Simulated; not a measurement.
# What is wrong with this input? (SiO₂)

The input below was meant for crystalline SiO₂, with PBE, plane waves and PAW.

```yaml
crystal:
  lattice:
    - [3.9755720963, 2.29529762, 2.6165425814]
    - [-3.9755720963, 2.29529762, 2.6165425814]
    - [0.0, -4.59059524, 2.6165425814]
  atoms:
    - { symbol: Si, position: [0.71567092, 0.28432908, 0.5] }
    - { symbol: Si, position: [0.5, 0.71567092, 0.28432908] }
    - { symbol: Si, position: [0.28432908, 0.5, 0.71567092] }
    - { symbol: O, position: [0.30948823, 0.69051177, 0.5] }
    - { symbol: O, position: [0.5, 0.30948823, 0.69051177] }
    - { symbol: O, position: [0.69051177, 0.5, 0.30948823] }
    - { symbol: O, position: [0.0, 0.333518335, 0.666481665] }
    - { symbol: O, position: [0.666481665, 0.0, 0.333518335] }
    - { symbol: O, position: [0.333518335, 0.666481665, 0.0] }
basis:
  ecutwfc: 420
kpoints:
  mp_grid: { grid: [6, 6, 6] }
hamiltonian:
  xc: pbe
scf:
  occupations: { method: gaussian, width: 0.02 }
output:
  forces: true
  stress: true
  eigenvalues: true
magnetization:
  spin_orbit: true
```

Command:

```bash
dft run input.yaml --threads 2 --pin off --max-ram 5120MiB --backend cpu --events-out ev --progress --plain --runs-dir out
```

Output, shortened:

```text
Error: inconsistent input (magnetization.spin_orbit, magnetization.noncollinear): true requires noncollinear: true — spin–orbit coupling acts on 2-spinor wavefunctions; set both flags
```

Question: Why did this happen?

Answer: The fault is spin-orbit coupling without non-collinear spin. The coupling acts on two-component spinors. The cure is the spin-orbit key removed, as no coupling was intended (to keep it, non-collinear spin must be switched on).

The change to the input:

```diff
-magnetization:
-  spin_orbit: true
```

With the mended input the run converges and gives a pressure of 4.06 GPa, a largest force of 0.421 eV/Å, a gap on the mesh of 5.72 eV.

Time of the mended run: 4.5 s on 2 threads of Intel(R) Xeon(R) 6975P-C (Granite Rapids) (shared host), peak memory 0.46 GiB.

This form isn't the usual stable structure of the compound.